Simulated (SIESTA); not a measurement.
BaO:

```
Ba O
1.0
     0.00000    2.75000    2.75000
     2.75000    0.00000    2.75000
     2.75000    2.75000    0.00000
Ba O
1 1
Direct
  0.00000 0.00000 0.00000
  0.50000 0.50000 0.50000
```

Base run:

- Program: SIESTA 5.4.2
- Functional: PBE
- Potentials or basis: PseudoDojo 0.4 standard (PBE files)
- Basis: DZDP (energy shift 0.003 Ry; two zetas on semicore shells; d shell added on Ba)
- Grid cutoff: 800 Ry
- Energy shift: 0.003 Ry
- k mesh: 8 × 8 × 8
- Occupations: fermi-dirac, width 0.05 eV
- Spin: no spin polarisation

Its results: band gap on the k mesh 1.91 eV, direct; pressure 4.5 GPa.

Task: The run is repeated on the same cell with these changes: basis from DZDP (energy shift 0.003 Ry; two zetas on semicore shells; d shell added on Ba) to SZP (energy shift 0.003 Ry; d shell added on Ba). What comes out?

Result: Band gap on the k mesh 1.56 eV, direct; pressure 5.3 GPa.

Caveats: this set's barium file shifts pressures by up to 1 GPa against other sets; spin-orbit coupling is left out, which moves the levels of the heavy elements; the basis of atomic orbitals isn't converged, which shifts pressures, moduli and gaps.

Of two timed runs behind this (PBE band structure; inputs of 2 atoms), the shorter took 28 s of wall time and the longer 52 s, on one thread of Intel Xeon 6975P-C (Granite Rapids). Launch command of the longer: `siesta BaO.fdf > BaO.out 2>&1`. The hosts were shared with other jobs.
